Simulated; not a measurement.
# AlGaN$_{2}$ (P-4m2), one atom moved along a line

Method: DFT LDA, scalar-relativistic, plane waves, PAW. The runs took a 420 eV cutoff, a Γ-centred 8×8×6 mesh and Gaussian smearing (0.05 eV). No spin polarisation. Energies are free energies at this smearing, counted from the undisturbed cell; pressure is positive in compression.

The undisturbed cell (as given, not relaxed at this level; it stands at -5.0 GPa, and it needn't be the usual structure):

```yaml
crystal:
  lattice:
    - [3.14088, 0.00000, 0.00000]
    - [0.00000, 3.14088, 0.00000]
    - [0.00000, 0.00000, 4.42384]
  atoms:
    - { symbol: Al, position: [0.50000, 0.50000, 0.50000] }
    - { symbol: Ga, position: [0.00000, 0.00000, 0.00000] }
    - { symbol: N, position: [0.50000, 0.00000, 0.73826] }
    - { symbol: N, position: [0.00000, 0.50000, 0.26174] }
```

Atom 2 (Ga) is moved by x along the Cartesian unit vector (0.707, 0.707, 0.000); the cell and all other atoms stay fixed.

```
  x (Å)  ΔE (meV/cell)
-0.6000         1859.4
-0.3000          539.1
 0.0000            0.0
 0.0750           35.2
 0.1500          139.7
 0.2250          309.6
 0.3750          819.7
 0.4500         1141.1
 0.5250         1491.8
```

**Question.** Predict the gap on the mesh (eV) at each point.

**Answer.**
```csv
x (Å),gap on the mesh (eV)
-0.6000,2.38
-0.3000,2.70
0.0000,2.86
0.0750,2.83
0.1500,2.78
0.2250,2.74
0.3750,2.69
0.4500,2.67
0.5250,2.56
```

Timing: 9 of the runs behind this (LDA single point; inputs of 4 atoms) needed 8.8 to 15 s of wall time each (median 11 s), on 1 to 2 threads of Intel Xeon at 2.5 GHz (Skylake/Cascade Lake). Launch command of the longest: `dft run input.yaml --threads 1 --pin off --max-ram 2560MiB --backend cpu --events-out ev --progress --plain --runs-dir out`. The hosts were shared, so the times are rough. The program was a development build.
